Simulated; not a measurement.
Runs of the program on LaIn3. Symmetry: Pm-3m, No. 221, cubic system. Conventional cell: a = 4.774 Å, b = 4.774 Å, c = 4.774 Å, α = 90.00°, β = 90.00°, γ = 90.00°. Around La (site symmetry m-3m) lie 12 In at 3.38 Å. In (site symmetry 4/mmm) is surrounded by 4 La at 3.38 Å and 8 In at 3.38 Å. The cell comes from a database or a generator and needn't be the stable form of this composition.

| level | cutoff (eV) | gap on the mesh (eV) | pressure (GPa) |
| --- | --- | --- | --- |
| r2SCAN | 500 | none | -0.1 |
| PBEsol | 420 | none | -2.2 |
| r2SCAN0 | 500 | none | (a) |
| HSE06 | 420 | none | -0.3 |
| PBE0 | 420 | none | -0.3 |
| LDA | 420 | none | -3.9 |

Alike in all rows: task projected density of states; potentials or basis built-in PAW; no spin polarisation; cell as given; k mesh 3 × 3 × 3; smearing fermi-dirac 0.05 eV; the mesh is coarse, so values aren't converged.

Estimate the missing entries.

(a) -0.5.

Caveats: all runs use coarse meshes; the PAW data sets come from PBE, with cores solved anew for the run's functional, which leaves a small shift of forces and pressure; the density of states is complete only up to the lowest level of the last band computed; the magnetic or orbital state may not be the lowest (some runs); the thresholds are loose for stress (some runs).

A k mesh can miss the band edges, and the runs leave out spin-orbit coupling on In, La.

A gap of «none» marks a metal or a gap under the smearing width.

Cost: 6 timed runs behind this (inputs of 4 atoms) took 2.8 to 39 s of wall time each (median 19 s), on one thread of Intel Xeon at 2.3 GHz. Launch command: `dft run input.yaml --threads 1 --pin off --max-ram 3584MiB --backend cpu --events-out ev --progress --plain --runs-dir out`. The hosts were shared, and the program was a development build.
